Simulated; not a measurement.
Zr: stiffness from a series of strains

```xyz
2
Lattice="3.2320 0.0000 0.0000 -1.6160 2.7990 0.0000 0.0000 0.0000 5.1470" Properties=species:S:1:pos:R:3 pbc="T T T"
Zr    0.0000    1.8660    1.2868
Zr    1.6160    0.9330    3.8603
```

Atom numbers follow the list: Zr1, Zr2.

The conventional cell has a = 3.232 Å, b = 3.232 Å, c = 5.147 Å, α = 90.00°, β = 90.00°, γ = 120.00°. Zr (atom 1) has 12 Zr at 3.18 to 3.23 Å as nearest neighbours.

The cell is COD entry 9008523, as deposited and not checked against the literature; nothing was relaxed.

These are results of DFT, PBE, all-electron LAPW, scalar-relativistic, not measurements.

Sampling and basis: a Γ-centred 13×13×7 k mesh, Fermi–Dirac smearing of 0.08 eV, basis error target 1 meV/atom, no spin polarisation.

The strain is applied along the Cartesian axes of the cell as listed (the other components stay zero). Fractional coordinates are held (clamped ions).

σ is the change of stress from the unstrained cell, whose pressure is 0.51 GPa (positive in compression); in σ tension is positive, so slopes are stress–strain coefficients at that pressure. In a metal the k mesh adds noise.

Only quantities that a quadratic follows smoothly over the whole series are listed; rougher ones are left out.

| εzz | σzz (GPa) | σxx (GPa) |
| --- | --- | --- |
| -0.0300 | -5.39 | -2.17 |
| -0.0200 | -3.50 | -1.41 |
| 0.0000 | 0.00 | 0.00 |
| 0.0100 | 1.62 | 0.66 |
| 0.0200 | 3.15 | 1.29 |
| 0.0300 | 4.60 | 1.89 |

Question: Fit the series and read off the stiffness at zero strain.

Answer: Least-squares fits y = p0 + p1 x + p2 x² to the rows give σzz (GPa): p1 = 166, p2 = -440; σxx (GPa): p1 = 67.6, p2 = -160. So C33 = 166 GPa and C13 = 68 GPa, for these axes.

Question: One run, at εzz = -0.0100, is withheld. Predict its row.

Answer: The fits give -1.71, -0.69; the run gave -1.71, -0.69.

Timing: 7 timed runs behind this (inputs of 2 atoms) took 16 to 21 s of wall time each (median 18 s), on one thread of AMD EPYC 7B13 (Zen 3), where recorded. Some hosts were shared with other jobs. The program was a development build.
